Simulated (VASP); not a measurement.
MgO2, 12 atoms in the cell. The structure is cubic, space group Pa-3 (No. 205). Conventional cell: a = 4.829 Å, b = 4.829 Å, c = 4.829 Å, α = 90.00°, β = 90.00°, γ = 90.00°. Around Mg (site symmetry -3) lie 6 O at 2.07 Å. O (site symmetry 3) is surrounded by 1 O at 1.50 Å. The cell is a database's computed one.

* Program: VASP 6.6.1
* Task: relaxation of cell and atoms
* Functional: PBE
* Potentials or basis: VASP PAW PBE potentials, release 64 (Mg, O)
* Cutoff: 580 eV
* k mesh: 6 × 6 × 6
* Occupations: fermi-dirac, width 0.05 eV
* Spin: no spin polarisation
* Further INCAR settings: ALGO = Normal; EDIFF = 1e-06; IBRION = 2; EDIFFG = -0.01; NSW = 40; ISIF = 3

Potentials or basis: VASP PAW PBE potentials, release 64 (Mg, O).

Launch:

```console
$ cat potpaw_PBE.64/Mg/POTCAR potpaw_PBE.64/O/POTCAR > POTCAR
$ mpirun -np 1 vasp_std > vasp.out
```

Hardware: 1 thread of Intel(R) Xeon(R) Platinum 8259CL CPU @ 2.50GHz (Skylake/Cascade Lake), with other jobs on the host.

Question: How long does it take, and how much memory?

Answer: Wall time 4.9 min on 1 thread of Intel(R) Xeon(R) Platinum 8259CL CPU @ 2.50GHz (Skylake/Cascade Lake), with other jobs on the host, peak memory 0.29 GiB. Counts: scf iterations 42, k points 24, ion steps 5.
